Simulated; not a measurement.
A plane-wave DFT run (scalar-relativistic PAW potentials unless the input names others): input and command.

```yaml
crystal:
  lattice:
    - [3.8273080408, 0.0, 0.0]
    - [-1.9136540204, 3.3145459915, 0.0]
    - [0.0, 0.0, 5.0175592164]
  atoms:
    - { symbol: Fe, position: [0.0, 0.0, 0.0], spin: 2.49 }
    - { symbol: Fe, position: [0.0, 0.0, 0.5], spin: 2.49 }
    - { symbol: Se, position: [0.3333333333, 0.6666666667, 0.25] }
    - { symbol: Se, position: [0.6666666667, 0.3333333333, 0.75] }
basis:
  ecutwfc: "20 eV"
kpoints:
  mp_grid: { grid: [15, 15, 8] }
hamiltonian:
  xc: pbe
scf:
  occupations: { method: gaussian, width: 0.1 }
  max_iter: 50
output:
  forces: true
  eigenvalues: true
  stress: true
magnetization:
  spin_polarized: true
```

```bash
dft run input.yaml --threads 1 --pin off --max-ram 2560MiB --backend cpu --events-out ev --progress --plain --runs-dir out
```

Task: Will this input run?

Result: The program refuses it, because of a cutoff far too low (basis.ecutwfc: 420 → "20 eV"). With the sound run's settings it is accepted.

Abridged log:
```
Error: inconsistent input (basis.ecutwfc, kpoints): the smallest per-k basis holds n_pw = 10 plane waves (k-point 115, counted from 0 among those solved) but the deck needs at least 35 band(s) per channel, and no run solves more bands than the smallest per-k basis has plane waves; raise basis.ecutwfc until the smallest per-k basis, which caps the automatic band count, holds at least 35 plane waves
```